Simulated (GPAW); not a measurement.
# MoSe2 (P6_3/mmc) in GPAW: notebook

One crystal, MoSe2, is run at these levels: PBEsol+D3(BJ), LDA; tasks: relaxation of cell and atoms.

All numbers are computed with GPAW 26.7.0; they aren't measurements. Logs are shortened: lines on timing, memory, paths and dates and some standing lists are left out, and cuts for length are marked. The log counts tension as positive stress, the text compression.

**1. The crystal as given**

Symmetry: P6_3/mmc, No. 194, hexagonal system. The conventional cell has a = 3.288 Å, b = 3.288 Å, c = 12.900 Å, α = 90.00°, β = 90.00°, γ = 120.00°. Mo (site symmetry -6m2) has 6 Se at 2.49 Å as nearest neighbours. Around Se (site symmetry 3m) lie 3 Mo at 2.49 Å.

**2. Relaxation of cell and atoms, PBEsol+D3(BJ)**

File run.py:

```python
from ase import Atoms
from ase.calculators.mixing import SumCalculator
from ase.filters import FrechetCellFilter
from ase.io import write
from ase.optimize import LBFGS
from dftd3.ase import DFTD3
from gpaw import GPAW, PW, setup_paths

setup_paths.insert(0, '.')

atoms = Atoms(['Mo', 'Mo', 'Se', 'Se', 'Se', 'Se'],
              cell=[[3.288, 0.0, 0.0],
                    [-1.644, 2.8474915276, 0.0],
                    [0.0, 0.0, 12.9]],
              scaled_positions=[[0.6666666667, 0.3333333333, 0.75],
                                [0.3333333333, 0.6666666667, 0.25],
                                [0.6666666667, 0.3333333333, 0.375],
                                [0.3333333333, 0.6666666667, 0.875],
                                [0.6666666667, 0.3333333333, 0.125],
                                [0.3333333333, 0.6666666667, 0.625]],
              pbc=True)

calc = GPAW(mode=PW(600),
            xc='PBEsol',
            kpts={'size': (6, 6, 2), 'gamma': True},
            occupations={'name': 'fermi-dirac', 'width': 0.05},
            nbands=46,
            convergence={'density': 1e-05, 'energy': 1e-05},
            maxiter=150,
            txt='gpaw.txt')
atoms.calc = SumCalculator([calc, DFTD3(method='pbesol', damping='d3bj')])
opt = LBFGS(FrechetCellFilter(atoms), trajectory='relax.traj', logfile='-')
done = opt.run(fmax=0.01, steps=100)
calc.write('gs.gpw')
write('result.traj', atoms)
print('Converged:', done)
print('Cell:', atoms.cell.cellpar().round(4))
print('Volume:', round(atoms.get_volume(), 4))
print(atoms.get_scaled_positions().round(5))
```

Potentials or basis: PAW data sets generated in the run's folder for this functional, pw.

The run is started by

```
gpaw-setup -f PBEsol Mo Se
OMP_NUM_THREADS=1 python run.py
```

gpaw.txt:

```text
__  _  _
 | _ |_)|_||  |
 |__||  | ||/\| - 26.7.0

Input parameters:
  mode=PW(ecut=600.0),
  convergence={'density': 1e-05, 'energy': 1e-05},
  kpts=MonkhorstPack(size=(6, 6, 2), gamma=True),
  maxiter=150,
  nbands=46,
  occupations=Occupations(name='fermi-dirac', width=0.05),
  xc=XC(name='PBEsol')

Diagonalizing LCAO Hamiltonian
Converting LCAO to pw mode

        Se

           Mo

        Se

           Se

        Mo

           Se

Atoms  # Å, Bohr magnetons
|   | symbol |         x |        y |         z |    initial magnetic moments |
|---|--------|-----------|----------|-----------|-----------------------------|
| 0 |     Mo |  1.644000 | 0.949164 |  9.675000 | ( 0.0000,  0.0000,  0.0000) |
| 1 |     Mo | -0.000000 | 1.898328 |  3.225000 | ( 0.0000,  0.0000,  0.0000) |
| 2 |     Se |  1.644000 | 0.949164 |  4.837500 | ( 0.0000,  0.0000,  0.0000) |
| 3 |     Se | -0.000000 | 1.898328 | 11.287500 | ( 0.0000,  0.0000,  0.0000) |
| 4 |     Se |  1.644000 | 0.949164 |  1.612500 | ( 0.0000,  0.0000,  0.0000) |
| 5 |     Se | -0.000000 | 1.898328 |  8.062500 | ( 0.0000,  0.0000,  0.0000) |

Unit cell  # Å
| periodic |         x |        y |         z |   lengths |     angles |
|----------|-----------|----------|-----------|-----------|------------|
|      yes |  3.288000 | 0.000000 |  0.000000 |  3.288000 |  90.000000 |
|      yes | -1.644000 | 2.847492 |  0.000000 |  3.288000 |  90.000000 |
|      yes |  0.000000 | 0.000000 | 12.900000 | 12.900000 | 120.000000 |

Number of symmetries: 12
Symmetry operations  # r_c * U_cc + t_c -> r_c
|    | kind |            matrix            |
|----|------|------------------------------|
|  0 |  σ   |  1, 1, 0,  0,-1, 0,  0, 0, 1 |
|  1 |  S6  |  1, 1, 0, -1, 0, 0,  0, 0,-1 |
|  2 |  E   |  1, 0, 0,  0, 1, 0,  0, 0, 1 |
|  3 |  C2  |  1, 0, 0, -1,-1, 0,  0, 0,-1 |
|  4 |  C2  |  0, 1, 0,  1, 0, 0,  0, 0,-1 |
|  5 |  C3  |  0, 1, 0, -1,-1, 0,  0, 0, 1 |
|  6 |  S6  |  0,-1, 0,  1, 1, 0,  0, 0,-1 |
|  7 |  σ   |  0,-1, 0, -1, 0, 0,  0, 0, 1 |
|  8 |  σ   | -1, 0, 0,  1, 1, 0,  0, 0, 1 |
|  9 |  i   | -1, 0, 0,  0,-1, 0,  0, 0,-1 |
| 10 |  C3  | -1,-1, 0,  1, 0, 0,  0, 0, 1 |
| 11 |  C2  | -1,-1, 0,  0, 1, 0,  0, 0,-1 |

BZ-sampling:
  Number of BZ points: 72
  Number of IBZ points: 14

  Monkhorst-Pack size: [6, 6, 2]
  Monkhorst-Pack shift: [0.08333333333333333, 0.08333333333333333, 0.25]

K-points  # in reciprocal-cell coordinates
|     |                                coordinates |     weight |
|-----|--------------------------------------------|------------|
|   0 | (  0.00000000,   0.00000000,   0.00000000) | 0.01388889 |
|   1 | (  0.00000000,   0.00000000,   0.50000000) | 0.01388889 |
|   2 | (  0.16666667,   0.00000000,   0.00000000) | 0.08333333 |
|   3 | (  0.16666667,   0.00000000,   0.50000000) | 0.08333333 |
|   4 | (  0.33333333,  -0.16666667,   0.00000000) | 0.08333333 |
|   5 | (  0.33333333,  -0.16666667,   0.50000000) | 0.08333333 |
|   6 | (  0.33333333,   0.00000000,   0.00000000) | 0.08333333 |
|   7 | (  0.33333333,   0.00000000,   0.50000000) | 0.08333333 |
|   8 | (  0.33333333,   0.33333333,   0.00000000) | 0.02777778 |
|   9 | (  0.33333333,   0.33333333,   0.50000000) | 0.02777778 |
| ... |                                            |            |
|  13 | (  0.50000000,   0.50000000,   0.50000000) | 0.04166667 |

Plane wave coefficients: 4083
Cutoff: 600.0 eV
[... 660 lines left out ...]
Fermi level: 8.627
Eigenvalues  # (at kpt = [0.000, 0.000, 0.000])
| band index |      eig [eV] | occ [0-2] |
|------------|---------------|-----------|
|          0 |       -52.859 |     2.000 |
|        ... |               |           |
|         18 |         5.741 |     2.000 |
|         19 |         6.733 |     2.000 |
|         20 |         6.733 |     2.000 |
|         21 |         6.778 |     2.000 |
|         22 |         6.778 |     2.000 |
|         23 |         7.115 |     2.000 |
[... 8 lines left out ...]
|         32 |        11.180 |     0.000 |
|         33 |        11.180 |     0.000 |
|        ... |               |           |
|         45 |        20.651 |     0.000 |

Gap: 0.831 eV
Transition (v -> c):
  (s=0, k=0, n=25, [0.00, 0.00, 0.00]) -> (s=0, k=4, n=26, [0.33, -0.17, 0.00])
Direct/indirect transitions are different
Direct gap: 1.449 eV
Transition at: (s=0, k=8, n=25, [0.33, 0.33, 0.00])

Stress tensor  # eV/Ang^3
|        x |        y |         z |
|----------|----------|-----------|
| 0.002497 | 0.000000 |  0.000000 |
| 0.000000 | 0.002497 |  0.000000 |
| 0.000000 | 0.000000 | -0.001338 |

Forces  # eV/Ang
|        x |        y |        z |
|----------|----------|----------|
| -0.00000 |  0.00000 |  0.00001 |  # Mo   0
|  0.00000 | -0.00000 | -0.00001 |  # Mo   1
|  0.00000 |  0.00000 | -0.01724 |  # Se   2
|  0.00000 | -0.00000 | -0.01727 |  # Se   3
|  0.00000 |  0.00000 |  0.01727 |  # Se   4
| -0.00000 | -0.00000 |  0.01724 |  # Se   5

Interpolating wave functions to new cell

        Se

           Mo

        Se

           Se

        Mo

           Se

Atoms  # Å, Bohr magnetons
|   | symbol |         x |        y |         z |    initial magnetic moments |
|---|--------|-----------|----------|-----------|-----------------------------|
| 0 |     Mo |  1.634130 | 0.943466 |  9.697219 | ( 0.0000,  0.0000,  0.0000) |
| 1 |     Mo | -0.000000 | 1.886931 |  3.232406 | ( 0.0000,  0.0000,  0.0000) |
| 2 |     Se |  1.634130 | 0.943466 |  4.902330 | ( 0.0000,  0.0000,  0.0000) |
| 3 |     Se | -0.000000 | 1.886931 | 11.367142 | ( 0.0000,  0.0000,  0.0000) |
| 4 |     Se |  1.634130 | 0.943466 |  1.562483 | ( 0.0000,  0.0000,  0.0000) |
| 5 |     Se | -0.000000 | 1.886931 |  8.027295 | ( 0.0000,  0.0000,  0.0000) |

Unit cell  # Å
| periodic |         x |         y |         z |   lengths |     angles |
|----------|-----------|-----------|-----------|-----------|------------|
|      yes |  3.268260 | -0.000000 | -0.000000 |  3.268260 |  90.000000 |
|      yes | -1.634130 |  2.830397 |  0.000000 |  3.268260 |  90.000000 |
|      yes | -0.000000 |  0.000000 | 12.929624 | 12.929624 | 120.000000 |

Number of symmetries: 12
Symmetry operations  # r_c * U_cc + t_c -> r_c
|    | kind |            matrix            |
|----|------|------------------------------|
|  0 |  σ   |  1, 1, 0,  0,-1, 0,  0, 0, 1 |
|  1 |  S6  |  1, 1, 0, -1, 0, 0,  0, 0,-1 |
|  2 |  E   |  1, 0, 0,  0, 1, 0,  0, 0, 1 |
|  3 |  C2  |  1, 0, 0, -1,-1, 0,  0, 0,-1 |
|  4 |  C2  |  0, 1, 0,  1, 0, 0,  0, 0,-1 |
|  5 |  C3  |  0, 1, 0, -1,-1, 0,  0, 0, 1 |
|  6 |  S6  |  0,-1, 0,  1, 1, 0,  0, 0,-1 |
|  7 |  σ   |  0,-1, 0, -1, 0, 0,  0, 0, 1 |
[... 167 lines left out ...]
Fermi level: 8.666
Eigenvalues  # (at kpt = [0.000, 0.000, 0.000])
| band index |      eig [eV] | occ [0-2] |
|------------|---------------|-----------|
|          0 |       -52.791 |     2.000 |
|        ... |               |           |
|         18 |         5.845 |     2.000 |
|         19 |         6.832 |     2.000 |
|         20 |         6.832 |     2.000 |
|         21 |         6.879 |     2.000 |
|         22 |         6.879 |     2.000 |
|         23 |         7.139 |     2.000 |
[... 8 lines left out ...]
|         32 |        11.248 |     0.000 |
|         33 |        11.248 |     0.000 |
|        ... |               |           |
|         45 |        20.728 |     0.000 |

Gap: 0.826 eV
Transition (v -> c):
  (s=0, k=0, n=25, [0.00, 0.00, 0.00]) -> (s=0, k=4, n=26, [0.33, -0.17, 0.00])
Direct/indirect transitions are different
Direct gap: 1.473 eV
Transition at: (s=0, k=8, n=25, [0.33, 0.33, 0.00])

Stress tensor  # eV/Ang^3
|        x |         y |         z |
|----------|-----------|-----------|
| 0.001236 |  0.000000 |  0.000000 |
| 0.000000 |  0.001236 | -0.000000 |
| 0.000000 | -0.000000 |  0.003002 |

Forces  # eV/Ang
|        x |        y |        z |
|----------|----------|----------|
| -0.00000 |  0.00000 | -0.00005 |  # Mo   0
|  0.00000 | -0.00000 |  0.00005 |  # Mo   1
|  0.00000 |  0.00000 | -0.10726 |  # Se   2
|  0.00000 | -0.00000 | -0.10729 |  # Se   3
| -0.00000 |  0.00000 |  0.10729 |  # Se   4
| -0.00000 | -0.00000 |  0.10726 |  # Se   5

Interpolating wave functions to new cell

        Se

           Mo

        Se

           Se

        Mo

           Se

Atoms  # Å, Bohr magnetons
|   | symbol |         x |        y |         z |    initial magnetic moments |
|---|--------|-----------|----------|-----------|-----------------------------|
| 0 |     Mo |  1.617959 | 0.934129 |  9.649616 | ( 0.0000,  0.0000,  0.0000) |
| 1 |     Mo | -0.000000 | 1.868258 |  3.216541 | ( 0.0000,  0.0000,  0.0000) |
| 2 |     Se |  1.617959 | 0.934129 |  4.906470 | ( 0.0000,  0.0000,  0.0000) |
| 3 |     Se | -0.000000 | 1.868258 | 11.339546 | ( 0.0000,  0.0000,  0.0000) |
| 4 |     Se |  1.617959 | 0.934129 |  1.526611 | ( 0.0000,  0.0000,  0.0000) |
| 5 |     Se | -0.000000 | 1.868258 |  7.959688 | ( 0.0000,  0.0000,  0.0000) |

Unit cell  # Å
| periodic |         x |         y |         z |   lengths |     angles |
|----------|-----------|-----------|-----------|-----------|------------|
|      yes |  3.235918 | -0.000000 | -0.000000 |  3.235918 |  90.000000 |
|      yes | -1.617959 |  2.802388 |  0.000000 |  3.235918 |  90.000000 |
|      yes | -0.000000 |  0.000000 | 12.866157 | 12.866157 | 120.000000 |

Number of symmetries: 12
Symmetry operations  # r_c * U_cc + t_c -> r_c
|    | kind |            matrix            |
|----|------|------------------------------|
|  0 |  σ   |  1, 1, 0,  0,-1, 0,  0, 0, 1 |
|  1 |  S6  |  1, 1, 0, -1, 0, 0,  0, 0,-1 |
|  2 |  E   |  1, 0, 0,  0, 1, 0,  0, 0, 1 |
|  3 |  C2  |  1, 0, 0, -1,-1, 0,  0, 0,-1 |
|  4 |  C2  |  0, 1, 0,  1, 0, 0,  0, 0,-1 |
|  5 |  C3  |  0, 1, 0, -1,-1, 0,  0, 0, 1 |
|  6 |  S6  |  0,-1, 0,  1, 1, 0,  0, 0,-1 |
|  7 |  σ   |  0,-1, 0, -1, 0, 0,  0, 0, 1 |
[... 2512 lines left out ...]
|         19 |         7.855 |     2.000 |
|         20 |         7.855 |     2.000 |
|         21 |         7.946 |     2.000 |
|         22 |         7.946 |     2.000 |
|         23 |         8.003 |     2.000 |
[... 8 lines left out ...]
|         32 |        12.436 |     0.000 |
|         33 |        12.436 |     0.000 |
|        ... |               |           |
|         45 |        21.450 |     0.000 |

Gap: 0.560 eV
Transition (v -> c):
  (s=0, k=0, n=25, [0.00, 0.00, 0.00]) -> (s=0, k=4, n=26, [0.33, -0.17, 0.00])
Direct/indirect transitions are different
Direct gap: 1.527 eV
Transition at: (s=0, k=8, n=25, [0.33, 0.33, 0.00])

Stress tensor  # eV/Ang^3
|         x |         y |         z |
|-----------|-----------|-----------|
| -0.025508 | -0.000000 |  0.000000 |
| -0.000000 | -0.025508 |  0.000000 |
|  0.000000 |  0.000000 | -0.026115 |

Forces  # eV/Ang
|        x |        y |        z |
|----------|----------|----------|
| -0.00000 |  0.00000 | -0.00005 |  # Mo   0
| -0.00000 | -0.00000 |  0.00005 |  # Mo   1
|  0.00000 |  0.00000 | -0.01551 |  # Se   2
| -0.00000 | -0.00000 | -0.01556 |  # Se   3
|  0.00000 |  0.00000 |  0.01556 |  # Se   4
| -0.00000 | -0.00000 |  0.01551 |  # Se   5

# Writing to gs.gpw (mode='')
```

Wall time 5 min (1 thread of Intel Xeon 6975P-C (Granite Rapids), shared host); peak memory 0.38 GiB.

What came out:

| Quantity | Value |
| --- | --- |
| Free energy | -46.5534 eV |
| Relaxed volume | 18.54 Å³/atom |
| Relaxed cell | a = 3.228 Å, b = 3.228 Å, c = 12.332 Å, α = 90.00°, β = 90.00°, γ = 120.00° |
| Space group after relaxing (to 0.05 Å) | P6_3/mmc (No. 194) |
| Energy gained by relaxing | 33.9 meV/atom |
| Ionic steps | 14 |
| Pressure after relaxing | 0.0 GPa |
| Band gap on the k mesh | 0.56 eV, indirect (least direct gap 1.53 eV) |
| Dispersion energy per atom | -0.464 eV |

The path:
```tsv
step	energy change (eV)	largest force (eV/Å)	pressure (GPa)	volume (Å³)
1	0.0000	0.8152	-0.38	120.78
2	-0.0369	0.5808	-1.40	120.74
3	-0.0904	0.0000	-3.72	120.18
4	-0.1024	0.0902	-3.85	119.61
5	-0.1420	0.2470	-3.06	116.67
6	-0.1601	0.1676	-1.53	114.63
7	-0.1678	0.0003	-0.17	113.63
8	-0.1702	0.0792	0.23	113.51
9	-0.1739	0.1587	0.56	113.36
10	-0.1818	0.2480	0.94	112.92
11	-0.1931	0.2740	1.11	112.01
12	-0.2006	0.1684	0.74	111.28
13	-0.2033	0.0437	0.17	111.21
14	-0.2037	0.0010	-0.01	111.25
```

Final structure:
```
CELL_PARAMETERS angstrom
3.22754 0.00000 0.00000
-1.61377 2.79513 0.00000
0.00000 0.00000 12.33205
ATOMIC_POSITIONS crystal
Mo 0.66667 0.33333 0.75000
Mo 0.33333 0.66667 0.25000
Se 0.66667 0.33333 0.38543
Se 0.33333 0.66667 0.88543
Se 0.66667 0.33333 0.11457
Se 0.33333 0.66667 0.61457
```

Levels at points of the mesh, in eV from the valence-band top:
| k point | band 23 | band 24 | band 25 | band 26 | band 27 | band 28 | band 29 | band 30 |
| --- | --- | --- | --- | --- | --- | --- | --- | --- |
| (0.00, 0.00, 0.00) | -1.54 | -1.48 | -0.51 | 0.00 | 2.46 | 2.46 | 2.58 | 2.58 |
| (0.00, 0.00, 0.50) | -1.58 | -1.58 | -0.13 | -0.13 | 2.47 | 2.47 | 2.47 | 2.47 |
| (0.50, 0.50, 0.00) | -1.46 | -1.33 | -1.30 | -0.85 | 1.56 | 1.63 | 1.70 | 2.23 |
| (0.50, 0.50, 0.50) | -1.35 | -1.35 | -1.09 | -1.09 | 1.59 | 1.59 | 1.99 | 1.99 |

Caveat: the k mesh is coarse; the real-space grid changes only in steps as the cell moves. A k mesh can miss the band edges.

**3. Relaxation of cell and atoms, LDA**

File run.py:

```python
from ase.filters import FrechetCellFilter
from ase.io import read, write
from ase.optimize import FIRE
from gpaw import GPAW, PW

atoms = read('POSCAR')

calc = GPAW(mode=PW(600),
            xc='LDA',
            kpts={'size': (6, 6, 2), 'gamma': True},
            occupations={'name': 'fermi-dirac', 'width': 0.05},
            nbands=46,
            convergence={'density': 1e-06, 'energy': 1e-06, 'eigenstates': 1e-10},
            maxiter=150,
            txt='gpaw.txt')
atoms.calc = calc
opt = FIRE(FrechetCellFilter(atoms), trajectory='relax.traj', logfile='-')
done = opt.run(fmax=0.05, steps=100)
calc.write('gs.gpw')
write('result.traj', atoms)
print('Converged:', done)
print('Cell:', atoms.cell.cellpar().round(4))
print('Volume:', round(atoms.get_volume(), 4))
print(atoms.get_scaled_positions().round(5))
```

File POSCAR:

```
MoSe2
1.0
    3.2880000000      0.0000000000      0.0000000000
   -1.6440000000      2.8474915276      0.0000000000
    0.0000000000      0.0000000000     12.9000000000
Mo Se
2 4
Direct
    0.6666666667      0.3333333333      0.7500000000
    0.3333333333      0.6666666667      0.2500000000
    0.6666666667      0.3333333333      0.3750000000
    0.3333333333      0.6666666667      0.8750000000
    0.6666666667      0.3333333333      0.1250000000
    0.3333333333      0.6666666667      0.6250000000
```

Potentials or basis: the program's PAW data sets (release 1.2.1) made for this functional, pw.

The run is started by

```
OMP_NUM_THREADS=1 python run.py
```

Run time: 10 min. Hardware: 1 thread of Intel Xeon 6975P-C (Granite Rapids), shared host; peak memory 0.47 GiB.

Results (log left out):

| Quantity | Value |
| --- | --- |
| Free energy | -46.0891 eV |
| Relaxed volume | 19.55 Å³/atom |
| Relaxed cell | a = 3.244 Å, b = 3.244 Å, c = 12.874 Å, α = 90.00°, β = 90.00°, γ = 120.00° |
| Space group after relaxing (to 0.05 Å) | P6_3/mmc (No. 194) |
| Energy gained by relaxing | 10.7 meV/atom |
| Ionic steps | 29 |
| Pressure after relaxing | -0.1 GPa |
| Largest force after relaxing | 0.020 eV/Å |
| Band gap on the k mesh | 0.81 eV, indirect (least direct gap 1.52 eV) |

Forces on the atoms (eV/Å):
```
Mo   0.000  0.000  0.000
Mo   0.000  0.000  0.000
Se   0.000  0.000  0.020
Se   0.000  0.000  0.020
Se   0.000  0.000 -0.020
Se   0.000  0.000 -0.020
```

Stress tensor (GPa, compression positive):
```
 0.11  0.00  0.00
 0.00  0.11  0.00
 0.00  0.00 -0.40
```

Step by step:
```csv
step,energy change (eV),largest force (eV/Å),pressure (GPa),volume (Å³)
1,0.0000,0.5495,0.27,120.78
2,-0.0133,0.4319,-0.25,120.80
3,-0.0300,0.2307,-1.12,120.79
4,-0.0400,0.0041,-2.04,120.68
5,-0.0427,0.1707,-2.60,120.33
6,-0.0438,0.1575,-2.51,120.28
7,-0.0457,0.1317,-2.34,120.18
8,-0.0481,0.0950,-2.10,120.04
9,-0.0507,0.0495,-1.79,119.86
10,-0.0530,0.0013,-1.44,119.65
11,-0.0548,0.0529,-1.06,119.40
12,-0.0560,0.0991,-0.70,119.14
13,-0.0570,0.1370,-0.36,118.86
14,-0.0580,0.1589,-0.08,118.55
15,-0.0594,0.1584,0.11,118.25
16,-0.0612,0.1308,0.16,117.95
17,-0.0629,0.0751,0.07,117.68
18,-0.0636,0.0029,-0.13,117.41
19,-0.0636,0.0022,-0.13,117.41
20,-0.0636,0.0008,-0.12,117.40
21,-0.0636,0.0013,-0.12,117.40
22,-0.0637,0.0038,-0.10,117.39
23,-0.0637,0.0066,-0.09,117.38
24,-0.0638,0.0096,-0.08,117.37
25,-0.0639,0.0126,-0.07,117.36
26,-0.0640,0.0155,-0.06,117.35
27,-0.0641,0.0180,-0.05,117.33
28,-0.0642,0.0198,-0.05,117.32
29,-0.0644,0.0204,-0.06,117.30
```

Final structure:
```cif
data_structure
_symmetry_space_group_name_H-M 'P 1'
_symmetry_Int_Tables_number 1
_cell_length_a 3.2436
_cell_length_b 3.2436
_cell_length_c 12.8736
_cell_angle_alpha 90.000
_cell_angle_beta 90.000
_cell_angle_gamma 120.000
_cell_volume 117.30
loop_
_atom_site_label
_atom_site_type_symbol
_atom_site_fract_x
_atom_site_fract_y
_atom_site_fract_z
_atom_site_occupancy
Mo1 Mo 0.66667 0.33333 0.75000 1
Mo2 Mo 0.33333 0.66667 0.25000 1
Se1 Se 0.66667 0.33333 0.37872 1
Se2 Se 0.33333 0.66667 0.87872 1
Se3 Se 0.66667 0.33333 0.12128 1
Se4 Se 0.33333 0.66667 0.62128 1
```

Levels at points of the mesh, in eV from the valence-band top:
```csv
k point,band 23,band 24,band 25,band 26,band 27,band 28,band 29,band 30
"(0.00, 0.00, 0.00)",-1.47,-1.22,-0.82,0.00,2.63,2.63,2.69,2.69
"(0.00, 0.00, 0.50)",-1.49,-1.49,-0.20,-0.20,2.64,2.64,2.64,2.64
"(0.50, 0.50, 0.00)",-1.20,-1.12,-1.09,-0.83,1.66,1.71,1.88,2.26
"(0.50, 0.50, 0.50)",-1.15,-1.15,-0.96,-0.96,1.68,1.68,2.09,2.09
```

Caveat: the k mesh is coarse; the real-space grid changes only in steps as the cell moves.
